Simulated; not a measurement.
Crystal: P2W.

```
W P
1.0
     4.25000   -1.58400    0.00000
     4.25000    1.58400    0.00000
    -3.66134    0.00000    6.50659
W P
2 4
Direct
  0.15820 0.15820 0.70650
  0.84180 0.84180 0.29350
  0.40120 0.40120 0.60320
  0.59880 0.59880 0.39680
  0.86200 0.86200 0.97590
  0.13800 0.13800 0.02410
```

* Program: an electronic-structure code
* Task: relaxation of cell and atoms
* Functional: PBEsol
* Potentials or basis: built-in PAW
* Cutoff: 420 eV (not typed: the program's choice for these potentials)
* k mesh: 9 × 9 × 4
* Occupations: fermi-dirac, width 0.05 eV
* Spin: no spin polarisation
* Hubbard terms: W d U = 6 eV

At the start: volume 14.60 Å³/atom.

How do energy, volume and symmetry change on relaxing?

It ends after 6 steps and the volume is 14.40 Å³/atom (-1.4 %); space group C2/m (No. 12, to 0.05 Å).

The path:
| step | energy change (eV) | largest force (eV/Å) | volume (Å³) |
| --- | --- | --- | --- |
| 1 | 0.0000 | 0.2686 | 87.60 |
| 2 | -0.0189 | 0.1159 | 86.23 |
| 3 | -0.0204 | 0.0711 | 86.37 |
| 4 | -0.0213 | 0.0179 | 86.40 |
| 5 | -0.0214 | 0.0050 | 86.41 |
| 6 | -0.0210 | 0.0051 | 86.41 |

Final structure:
```
W P
1.0
     4.22150   -1.57439   -0.00250
     4.22150    1.57439   -0.00250
    -3.64062    0.00000    6.50240
W P
2 4
Cartesian
  -1.2252 0.0000 4.5965
  6.0276 0.0000 1.9009
  1.1973 0.0000 3.8917
  3.6051 0.0000 2.6057
  3.7267 0.0000 6.3425
  1.0757 0.0000 0.1549
```

Caveat: the plane-wave basis is chosen anew once the cell has moved, so the energies of steps on either side of that aren't comparable; U without spin polarisation on a metal has little footing; the PAW data sets come from PBE, with cores solved anew for the run's functional, which leaves a small shift of forces and pressure; the U is typed as a test and isn't derived for this compound.

Timing: the PBEsol+U cell relaxation behind this (6 atoms in its input) needed 48 s of wall time on 2 threads of Intel Xeon Platinum 8488C (Sapphire Rapids), with a peak memory of 0.74 GiB. The command was `dft run input.yaml --threads 2 --pin off --max-ram 5632MiB --backend cpu --events-out ev --progress --plain --runs-dir out`. The host was shared, and the program was a development build.
